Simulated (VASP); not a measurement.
Mg3Cd:

```xyz
8
Lattice="6.3130 0.0000 0.0000 -3.1565 5.4672 0.0000 0.0000 0.0000 5.0740" Properties=species:S:1:pos:R:3 pbc="T T T"
Cd    3.1565    1.8224    3.8055
Cd    0.0000    3.6448    1.2685
Mg    1.5751    4.5542    3.8055
Mg    4.7316    0.9130    1.2685
Mg    0.0000    1.8261    3.8055
Mg    1.5814    0.9130    1.2685
Mg   -1.5751    4.5542    3.8055
Mg    3.1565    3.6412    1.2685
```

- Program: VASP 6.6.1
- Task: single point
- Functional: PBE
- Potentials or basis: VASP PAW PBE potentials, release 64 (Cd, Mg)
- Cutoff: 520 eV
- k mesh: 5 × 5 × 5
- Occupations: fermi-dirac, width 0.05 eV
- Spin: no spin polarisation

On this cell: pressure 0.0 GPa; largest force 0.051 eV/Å; band gap on the k mesh none (metal or under the smearing width).

The same run follows on a disturbed copy (atoms moved at random, drawn with an rms of 0.05 Å):

```xyz
8
Lattice="6.3130 0.0000 0.0000 -3.1565 5.4672 0.0000 0.0000 0.0000 5.0740" Properties=species:S:1:pos:R:3 pbc="T T T"
Cd    3.1804    1.8253    3.7838
Cd   -0.0189    3.6513    1.2877
Mg    1.5952    4.5432    3.7914
Mg    4.7589    0.8783    1.3046
Mg   -0.0020    1.8360    3.7973
Mg    1.5773    0.8632    1.2818
Mg   -1.5234    4.5577    3.8208
Mg    3.1204    3.6241    1.2782
```

Q: What changes?

A: The energy (extrapolated to zero smearing) moves by +2.4 meV/atom; pressure 0.0 GPa; largest force 0.236 eV/Å; band gap on the k mesh none (metal or under the smearing width).

Forces in eV/Å, atoms in the order of the input:
```
Cd  -0.035 -0.016  0.101
Cd   0.046 -0.075 -0.057
Mg  -0.021 -0.011  0.114
Mg  -0.133  0.121 -0.154
Mg   0.066 -0.006  0.098
Mg   0.068  0.142 -0.049
Mg  -0.103 -0.038  0.005
Mg   0.111 -0.117 -0.058
```

Stress tensor (GPa, compression positive):
```
-0.72 -0.08 -0.01
-0.08 -0.54 -0.01
-0.01 -0.01  1.33
```

Of two timed runs behind this (PBE single point; inputs of 8 atoms), the shorter took 58 s of wall time and the longer 3.1 min, on one MPI rank of Intel Xeon 6975P-C (Granite Rapids). Launch command: `mpirun -np 1 vasp_std > vasp.out`. The hosts were shared, so the times are rough.
